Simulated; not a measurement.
# TaAl3 (I4/mmm): settings compared, part 2 of 2

Earlier steps stand in the parts before.

## 5. Relaxation of cell and atoms, PBEsol+D4

input.yaml reads:

```yaml
crystal:
  lattice:
    - [-1.9206, 1.9206, 4.2701]
    - [1.9206, -1.9206, 4.2701]
    - [1.9206, 1.9206, -4.2701]
  atoms:
    - { symbol: Ta, position: [0.5, 0.5, 0.0] }
    - { symbol: Al, position: [0.25, 0.75, 0.5] }
    - { symbol: Al, position: [0.75, 0.25, 0.5] }
    - { symbol: Al, position: [0.0, 0.0, 0.0] }
hamiltonian:
  xc: pbesol
  pseudopotentials: { kind: paw }
  dispersion: d4
kpoints:
  mp_grid: { grid: [10, 10, 10] }
scf:
  occupations: { method: fermi_dirac, width: 0.05 }
output:
  forces: true
  stress: true
  eigenvalues: true
relax:
  f_tol: 0.01
  max_steps: 40
  cell: { stress_tol: 0.05 }
```

Potentials or basis: built-in PAW.

Launch:

```bash
$ dft run input.yaml --threads 2 --pin off --max-ram 5632MiB --backend cpu --events-out ev --progress --plain --runs-dir out
```

Log:

```text
Warning: RAYON_NUM_THREADS=2 ignored (pool sized by the plan → 2); use --threads N
Engine: dft, x86_64-unknown-linux-gnu
Pseudopotentials: kind: paw
Pseudopotential: Ta, paw, valence charge 13, recommended cutoff 420 eV (normal), Ta.paw
Pseudopotential: Al, paw, valence charge 3, recommended cutoff 420 eV (normal), Al.paw
Functional definition: PBEsol
  exchange = pbesol_x
  correlation = pbesol_c
Crystal: 4 atoms, lattice volume = 63.005 Å³
Basis set: ecut = 420 eV, 1219 PW (Γ), exchange–correlation on 72×72×72 points (8 copies of the dense FFT grid, shifted against one another)
Bands: 15, of which v1, the nominal top of the filled ones, is band 11 counted from 1 (10 counted from 0)
Symmetry: 16 space group operations
Space group: I4/mmm (ITA 139), of the structure as read, at distance tolerance 4.0e-5 Å
k-points: 102 of 1000
Non-local potential: Ta, projectors of the file, l = 0: 3, l = 1: 2, l = 2: 2, l = 3: 1
Non-local potential: Al, projectors of the file, l = 0: 2, l = 1: 2, l = 2: 1
PAW form: soft (Blöchl's): semilocal exchange-correlation on the pseudo side does not see the compensation charge
PAW frozen core: Ta, regenerated for the run's functional, and the local potential with it (the file was generated under x = pbe(κ = 0.804, μ = 0.2195149727645171), c = pbe(β = 0.06672455060314922))
PAW frozen core: Al, regenerated for the run's functional, and the local potential with it (the file was generated under x = pbe(κ = 0.804, μ = 0.2195149727645171), c = pbe(β = 0.06672455060314922))
PAW one-centre angular grid: Ta, 590 points (default); XC on 64 Gauss nodes
PAW one-centre angular grid: Al, 110 points (default); XC on 64 Gauss nodes
Initial density: superposition of atomic densities (neutral atoms: chi_scale 0, normalization atom), corrected by the library's trained network
Initial wavefunctions: pseudopotential atomic-orbital guess
Functional: x = pbesol(κ = 0.804, μ = 0.12345679012345678), c = pbesol(β = 0.046)
SCF iter   1: F=—  HF=-11382.238592 eV  |F-HF|=—  |Δ(HF+E_count)|=         —  Δρ=3.49e-3  dr2=1.59e-2  ethr=1.77e-3  ⟨swp⟩=5.8  Hψ=9296  notcnv=0
preconditioner: auto → Kerker (q_TF=auto, 2.289 Å⁻¹)  [metal: Δε(μ)=0.040 eV  Ē_g=6.083 eV  σ=0.050 eV  W_gap=0.19  n_scr=10 (ndim 8)  ℏωp=17.5 eV  f_vac=0.000  D(μ)=0.68/eV (n_scr^D=0)]
SCF iter   2: F=—  HF=-11382.235832 eV  |F-HF|=—  |Δ(HF+E_count)|=   2.76e-3  Δρ=1.37e-3  dr2=1.53e-3  ethr=7.24e-5  ⟨swp⟩=1.1  Hψ=2371  notcnv=0
SCF iter   3: F=—  HF=-11382.235613 eV  |F-HF|=—  |Δ(HF+E_count)|=   2.19e-4  Δρ=4.35e-4  dr2=1.20e-4  ethr=6.94e-6  ⟨swp⟩=2.1  Hψ=1891  notcnv=0
SCF iter   4: F=—  HF=-11382.235597 eV  |F-HF|=—  |Δ(HF+E_count)|=   1.59e-5  Δρ=5.64e-5  dr2=2.69e-6  ethr=5.44e-7  ⟨swp⟩=2.2  Hψ=2182  notcnv=0
SCF iter   5: F=—  HF=-11382.235606 eV  |F-HF|=—  |Δ(HF+E_count)|=   8.48e-6  Δρ=9.91e-6  dr2=1.27e-7  ethr=1.22e-8  ⟨swp⟩=2.0  Hψ=2216  notcnv=0
SCF iter   6: F=-11382.235606 eV  HF=-11382.235606 eV  |F-HF|=1.02e-9  |Δ(HF+E_count)|=   2.39e-8  Δρ=1.65e-6  dr2=1.88e-9  ethr=4.55e-10  ⟨swp⟩=4.8  Hψ=6320  notcnv=0
SCF 1 converged in 6 iterations: F = -11382.235606 eV  dr2 = 1.88e-9
relax step   1: F+E_penalty+E_count = -11382.23560574 eV  Δ(F+E_penalty+E_count) = +0.000e0 eV  max|allowed force component| = 1.128e-17 eV/Å  Δτ_max = 0.0000 Å  P = -3.430 GPa  Ω = 63.005 Å³  (6 SCF iters, dr2 threshold 1.00e-7 eV, accepted)
Crystal: 4 atoms, lattice volume = 60.189 Å³
Basis set: ecut = 420 eV, 1185 PW (Γ), exchange–correlation on 72×72×72 points (8 copies of the dense FFT grid, shifted against one another)
[... 24 lines left out ...]
SCF iter   1: F=—  HF=-11382.253339 eV  |F-HF|=—  |Δ(HF+E_count)|=         —  Δρ=5.79e-5  dr2=2.81e-6  ethr=8.70e-9  ⟨swp⟩=2.2  Hψ=10054  notcnv=0
preconditioner: auto → Kerker (q_TF=auto, 2.299 Å⁻¹)  [metal: Δε(μ)=0.030 eV  Ē_g=6.215 eV  σ=0.050 eV  W_gap=0.15  n_scr=10 (ndim 8)  ℏωp=17.7 eV  f_vac=0.000  D(μ)=0.69/eV (n_scr^D=0)]
SCF iter   2: F=—  HF=-11382.253346 eV  |F-HF|=—  |Δ(HF+E_count)|=   7.42e-6  Δρ=3.27e-5  dr2=9.43e-7  ethr=8.70e-9  ⟨swp⟩=1.8  Hψ=1942  notcnv=0
SCF iter   3: F=-11382.253346 eV  HF=-11382.253346 eV  |F-HF|=1.27e-8  |Δ(HF+E_count)|=   3.66e-7  Δρ=4.08e-6  dr2=1.73e-8  ethr=5.01e-10  ⟨swp⟩=3.3  Hψ=6146  notcnv=0
SCF 4 converged in 3 iterations: F = -11382.253346 eV  dr2 = 1.73e-8
relax step   4: F+E_penalty+E_count = -11382.25334610 eV  Δ(F+E_penalty+E_count) = -4.493e-5 eV  max|allowed force component| = 2.515e-17 eV/Å  Δτ_max = 0.0000 Å  P = -0.005 GPa  Ω = 61.444 Å³  energy of the carried Pulay correction = +6.089e-4 eV  (3 SCF iters, dr2 threshold 1.10e-7 eV, accepted)
Initial wavefunctions: pseudopotential atomic-orbital guess (no wavefunctions were taken with the density)
iter 1 solved again at ethr=4.01e-8 eV; its pass at ethr=3.10e-3 eV (dr2=8.83e-6 eV) is discarded
SCF iter   1: F=—  HF=-11382.252807 eV  |F-HF|=—  |Δ(HF+E_count)|=         —  Δρ=2.75e-5  dr2=7.01e-8  ethr=4.01e-8  ⟨swp⟩=3.0  Hψ=13547  notcnv=0
SCF iter   2: F=—  HF=-11382.252816 eV  |F-HF|=—  |Δ(HF+E_count)|=   8.69e-6  Δρ=1.44e-5  dr2=2.09e-8  ethr=3.19e-10  ⟨swp⟩=2.7  Hψ=2664  notcnv=0
SCF iter   3: F=—  HF=-11382.252816 eV  |F-HF|=—  |Δ(HF+E_count)|=   1.61e-8  Δρ=8.41e-7  dr2=6.73e-10  ethr=9.51e-11  ⟨swp⟩=2.7  Hψ=2488  notcnv=0
SCF iter   4: F=—  HF=-11382.252816 eV  |F-HF|=—  |Δ(HF+E_count)|=  2.06e-10  Δρ=3.21e-7  dr2=9.44e-11  ethr=3.06e-12  ⟨swp⟩=2.3  Hψ=2196  notcnv=0
SCF iter   5: F=-11382.252816 eV  HF=-11382.252816 eV  |F-HF|=1.82e-12  |Δ(HF+E_count)|=  4.00e-11  Δρ=4.30e-8  dr2=6.12e-13  ethr=1.00e-12  ⟨swp⟩=4.4  Hψ=5054  notcnv=0
SCF 5 converged in 5 iterations: F = -11382.252816 eV  dr2 = 6.12e-13
relax step   5: F+E_penalty+E_count = -11382.25281620 eV  Δ(F+E_penalty+E_count) = +5.299e-4 eV  max|allowed force component| = 1.561e-17 eV/Å  Δτ_max = 0.0000 Å  P = -0.023 GPa  Ω = 61.444 Å³  stress off target by 2.43e-2 GPa  SCF on the basis re-selected at this cell (its energy is not comparable with the rows above)  (5 SCF iters)
basis re-selected at this cell: Δ(F+E_penalty+E_count) = +5.299e-4 eV, ΔP = -0.018 GPa vs the last step (what re-selecting the basis moved, of the pressure what is left beyond the Pulay correction that the steps carried, after the strain that the cell walked since its last selection, with what the two solves' SCF thresholds leave and, on support functions, any second-order correction that the steps lacked; it is no measure of the basis error at this ecutwfc). This SCF's stress stands 2.43e-2 GPa from its target on what of the cell is left free (relax.cell.stress_tol is 5.00e-2 GPa) and its largest allowed force component is 1.56e-17 eV/Å (relax.f_tol is 1.00e-2 eV/Å): within both
SCF converged after 5 iterations
Free energy (F): -11382.252816 eV
Harris-Foulkes:  -11382.252816 eV  (|F-HF|=1.82e-12)
Internal energy: -11382.247179 eV  (E = F + TS)
E sigma→0 (E₀):  -11382.249998 eV
Entropy (-TS):   -0.005637 eV (-1.409 meV/atom)
Fermi energy:    12.046914 eV
--- Per-component energies (eV) ---
  E_band       = -131.329900
  E_kinetic    = 441.389273
  E_local      = -950.847134  (includes V_loc(G=0)·N_el)
  E_nonlocal   = 49.841197
  E_hartree    = 375.395448
  E_xc         = -337.918815
  E_vxc        = -294.797818  (∫ρ·V_xc dr)
  E_paw        = -9638.100458  (= ΣΔE_a)
  E_vpaw       = -127.706456  (= ΣTr[D̂ρ^β])
  E_aug_tail   = 0.000133  (compensation charges beyond the density's cutoff)
  E_ewald      = -1321.436225
  E_disp       = -0.841662  (pairwise vdW)
  E_core_change = 0.271064  (= ΣΔE_core)
  E_smearing   = -0.005637  (= −TS)
  E_closure    = 0.000000  (closes the sum)
  Σ components = -11382.252816   (vs F -11382.252816, Δ=0.00e0)
--- Forces (eV/Å), atoms counted from 1 ---
  atom   1  Ta     0.00000000     0.00000000     0.00000000
  atom   2  Al    -0.00000000    -0.00000000     0.00000000
  atom   3  Al     0.00000000     0.00000000     0.00000000
  atom   4  Al    -0.00000000     0.00000000     0.00000000
  max |Σ_I F_I| component: 2.08e-17 eV/Å
--- Stress (GPa, compression-positive) ---
       -0.022408       0.000000       0.000000
        0.000000      -0.022408      -0.000000
        0.000000       0.000000      -0.024283
  P = ⅓ Tr σ = -0.0230 GPa (-0.230 kbar)
--- Band table (eV; the first three rows and the last of 102) ---
  k-point 0: bands = ["-55.4655", "-22.1050", "-22.1050", "-21.9238", "0.9789", "7.9791", "9.0201", "9.0882", "9.7583", "9.7583", "12.2004", "13.3876", "13.3876", "13.9027", "14.0149"]
  k-point 1: bands = ["-55.4653", "-22.1103", "-22.1094", "-21.9231", "1.2107", "8.1905", "8.5727", "9.0279", "9.1931", "10.2358", "11.1034", "13.6619", "13.6756", "13.8443", "14.7251"]
  k-point 2: bands = ["-55.4648", "-22.1234", "-22.1211", "-21.9212", "1.8877", "8.0939", "8.1991", "8.7255", "8.9302", "9.5335", "10.5756", "13.6248", "13.8603", "14.2120", "16.0514"]
  k-point 101: bands = ["-55.4654", "-22.1055", "-22.1055", "-21.9299", "3.1313", "3.2660", "8.5304", "10.6780", "10.6780", "10.7102", "11.9928", "11.9928", "12.4117", "14.9702", "17.4000"]
--- Relaxed structure (4 steps of the walk, 4 accepted, 1 SCFs on fresh bases) ---
  F+E_penalty+E_count = -11382.25281620 eV   max|allowed force component| = 1.561e-17 eV/Å   (the final SCF, on the basis selected at the relaxed cell)
  cell:  # Å, volume = 61.4438 Å³
    - [-1.9055441964442168, 1.9055441964442168, 4.230387332307904]
    - [1.9055441964442168, -1.9055441964442168, 4.230387332307904]
    - [1.9055441964442168, 1.9055441964442168, -4.230387332307904]
  atoms:
    - { symbol: Ta, position: [0.5, 0.5, -1.8692207405950967e-35] }
    - { symbol: Al, position: [0.25000000000000006, 0.75, 0.5] }
    - { symbol: Al, position: [0.75, 0.25000000000000006, 0.5] }
    - { symbol: Al, position: [8.421744385772506e-36, -2.0564724662932867e-36, 6.36527191947922e-36] }
```

Run time: 19 s. Hardware: 2 threads of Intel Xeon Platinum 8488C (Sapphire Rapids), shared host; peak memory 0.48 GiB.

Results:

* Free energy: -11382.2528 eV
* Relaxed volume: 15.36 Å³/atom
* Relaxed cell: a = 5.016 Å, b = 5.016 Å, c = 5.016 Å, α = 135.34°, β = 135.34°, γ = 65.00°
* Space group after relaxing (to 0.05 Å): I4/mmm (No. 139)
* Energy gained by relaxing: 4.3 meV/atom
* Ionic steps: 5
* Pressure after relaxing: 0.0 GPa
* Band gap on the k mesh: none (metal or under the smearing width)

Step by step:
```tsv
step	energy change (eV)	largest force (eV/Å)	volume (Å³)
1	0.0000	0.0000	63.00
2	-0.0046	0.0000	60.19
3	-0.0177	0.0000	61.48
4	-0.0177	0.0000	61.44
5	-0.0172	0.0000	61.44
```

Final structure:
```xyz
4
Lattice="-1.9055 1.9055 4.2304 1.9055 -1.9055 4.2304 1.9055 1.9055 -4.2304" Properties=species:S:1:pos:R:3 pbc="T T T"
Ta    0.0000    0.0000    4.2304
Al    1.9055    0.0000    2.1152
Al    0.0000    1.9055    2.1152
Al    0.0000    0.0000    0.0000
```

Caveat: the plane-wave basis is chosen anew once the cell has moved, so the energies of steps on either side of that aren't comparable; pairwise dispersion overbinds metals, which lowers pressure and volume; the PAW data sets come from PBE, with cores solved anew for the run's functional, which leaves a small shift of forces and pressure. The run has no spin-orbit coupling, so splittings on Ta are missing.

## 6. Summary

| level | gap on the mesh (eV) | pressure (GPa) | relaxed volume (Å³/atom) |
| --- | --- | --- | --- |
| PBEsol | none | 0.0 | 15.58 |
| PBEsol+D3(BJ) | none | 0.0 | 15.07 |
| PBEsol+D3(BJ)-ATM | none | 0.0 | 15.14 |
| PBEsol+D4 | none | 0.0 | 15.36 |

Alike in all rows: task relaxation of cell and atoms; potentials or basis built-in PAW; no spin polarisation; cell relaxed; k mesh 10 × 10 × 10; cutoff (eV) 420; smearing fermi-dirac 0.05 eV.

Caveats: the plane-wave basis is chosen anew once the cell has moved, so the energies of steps on either side of that aren't comparable; the PAW data sets come from PBE, with cores solved anew for the run's functional, which leaves a small shift of forces and pressure; pairwise dispersion overbinds metals, which lowers pressure and volume (some runs).

Total energies depend on the potentials used, so only differences within one code and one set of settings carry meaning.
